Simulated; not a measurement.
Relaxed structure of H2O on the (111) surface of CdTe, one molecule per 73.6 Å² (the molecule's atoms stand last):

```xyz
19
Lattice="9.2159 0.0000 0.0000 -4.6079 7.9812 0.0000 0.0000 0.0000 23.5613" Properties=species:S:1:pos:R:3 pbc="T T T"
Te    4.6079    0.0000    8.0000
Te    2.3040    3.9906    8.0000
Te    0.0000    0.0000    8.0000
Te   -2.3040    3.9906    8.0000
Cd   -2.3040    6.6510    8.9406
Cd    0.0000    2.6604    8.9406
Cd    2.3040    6.6510    8.9406
Cd    4.6079    2.6604    8.9406
Te    2.3323    7.9316   11.8238
Te    4.5942    3.9288   11.9961
Te   -2.3289    7.8971   11.8664
Te    0.0141    3.6449   12.0552
Cd   -0.0034    6.4013   11.6266
Cd    2.3643    2.5906   10.9015
Cd    4.6126    6.5426   10.9355
Cd    6.8565    2.6562   10.9099
O     0.2786    6.4304   14.3114
H     0.4661    5.5037   14.5395
H     1.1490    6.8706   14.3104
```

Computed with DFT PBE+D3(BJ), scalar-relativistic, plane waves, PAW. Plane waves to 420 eV, a k mesh through Γ of 2×2×1 on the computed 19-atom cell and Gaussian smearing (0.05 eV); no spin polarisation. The cell repeats along c with a dipole correction in the vacuum.

The slab and the molecular layer are also computed alone at these places.

Task: How does the adsorption energy per molecule split into interaction and deformation?

Result: E_ads = -1.630 eV: interaction of the rigid parts -0.341 eV, deformation of the slab -1.286 eV, deformation of the molecule with its lateral interactions -0.003 eV.

Task: How much charge moves across the plane at z = 13.18 Å, midway between slab and molecule?

Result: No net charge (under 0.01 e); half the integral of |Δρ| is 0.19 e.

Wall-clock times, where recorded: PBE+D3(BJ) cell relaxation (2 atoms), 6.5 s on 4 threads; PBE+D3(BJ) single point (3 runs, 3 to 19 atoms), 2.8 to 29 s each on 4 threads; PBE+D3(BJ) relaxation (4 runs, 3 to 19 atoms), 42 s to 20 min each on 1 to 4 threads. They ran on Arm Neoverse V1 or Arm Neoverse V2 (where recorded). Each time covers all that its run computed. Some hosts were shared with other jobs. The program was a development build.
